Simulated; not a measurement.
**ZrOs: band structure with LDA**

The system is ZrOs.

```
Os Zr
1.0
     3.26300    0.00000    0.00000
     0.00000    3.26300    0.00000
     0.00000    0.00000    3.26300
Os Zr
1 1
Direct
  0.00000 0.00000 0.00000
  0.50000 0.50000 0.50000
```

```yaml
Program: an electronic-structure code
Task: band structure
Functional: LDA
Potentials_or_basis: all-electron LAPW, scalar-relativistic
Cutoff: 234 eV (chosen from the basis error)
Basis_error_allowed: 0.001 eV/atom
k_mesh: 8 × 8 × 8
Occupations: fermi-dirac, width 0.05 eV
Spin: no spin polarisation
```

```
Pressure                : -7.8 GPa
Band gap along the path : none (metal or under the smearing width)
```

Levels at the corners of the path, in eV from the Fermi level:
| point | band 30 | band 31 | band 32 | band 33 | band 34 | band 35 | band 36 | band 37 | band 38 | band 39 |
| --- | --- | --- | --- | --- | --- | --- | --- | --- | --- | --- |
| Γ | -5.31 | -5.31 | -1.70 | -1.70 | -1.70 | 2.01 | 2.01 | 5.10 | 5.10 | 5.10 |
| X | -3.64 | -3.60 | -1.78 | -1.78 | -1.24 | -0.80 | 0.86 | 0.86 | 0.87 | 3.25 |
| M | -5.07 | -3.42 | -3.42 | 0.34 | 0.42 | 1.16 | 1.16 | 2.69 | 4.97 | 5.50 |
| Γ | -5.31 | -5.31 | -1.70 | -1.70 | -1.70 | 2.01 | 2.01 | 5.10 | 5.10 | 5.10 |
| R | -2.98 | -2.98 | -2.22 | -2.22 | -2.22 | 0.43 | 0.43 | 3.71 | 5.15 | 5.15 |
| X | -3.64 | -3.60 | -1.78 | -1.78 | -1.24 | -0.80 | 0.86 | 0.86 | 0.87 | 3.25 |

Run time: 15 s on 1 thread of Intel(R) Xeon(R) Platinum 8488C (Sapphire Rapids), on a shared host, peak memory 0.38 GiB.

Caveat: spin-orbit coupling is left out, which moves the levels of the heavy elements.
